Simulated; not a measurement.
# KCuO2, a database entry at a rescaled volume

```
K Cu O
1.0
     2.20380    5.92554    0.00000
     2.20380   -5.92554    0.00000
     0.00000    0.00000   -5.46662
K Cu O
2 2 4
Direct
  0.30000 0.70000 0.75000
  0.70000 0.30000 0.25000
  0.00000 0.00000 0.75000
  0.00000 0.00000 0.25000
  0.10600 0.89400 0.00000
  0.89400 0.10600 0.50000
  0.89400 0.10600 0.00000
  0.10600 0.89400 0.50000
```

Method: r2SCAN, collinear spin; PAW, plane waves to 500 eV, 4×4×4 Γ-centred mesh, fermi-dirac occupations (width 0.0957 eV), atoms fixed.

The state carries no moments; the state need not be the lowest.

(1) What is the formation energy?

(2) Metal or insulator? Give the gap.

(3) Which orbitals make up the band edges?

(4) How is the charge shared?

(5) What do density and ELF say about some of the short contacts?

Origin: a database entry at a rescaled volume. Caveats: the input typed no starting moments.

Results:

(1) -1.15 eV an atom against the elements' usual phases (free molecules for gases, crystals otherwise, with no correction for O₂ or N₂), so it is bound against them; other compounds may still compete. Relaxing would lower it.

(2) The gap is 1.12 eV, indirect or between spins (the least direct gap found is 1.50 eV).

(3) Within 0.7 eV of the edges, the states project mainly on O p (69 %) and Cu d (28 %) below the gap and on O p (58 %) and Cu d (37 %) above it.

(4) Bader charges in e: K +0.86, Cu +1.21, O -1.03. In the mean Cu gives up most and O takes most.

(5) Cu–O at 1.86 Å: least valence density 0.84 e/Å³ and ELF 0.31 there. K–O at 2.67 Å: least valence density 0.12 e/Å³ and ELF 0.03 there, a closed-shell (ionic or weak) contact. Both are smooth PAW fields, read partly inside the augmentation spheres.

The run behind this (8 atoms in its input) took 1.9 min (wall time) on one thread (processor not recorded). The program was a development build.
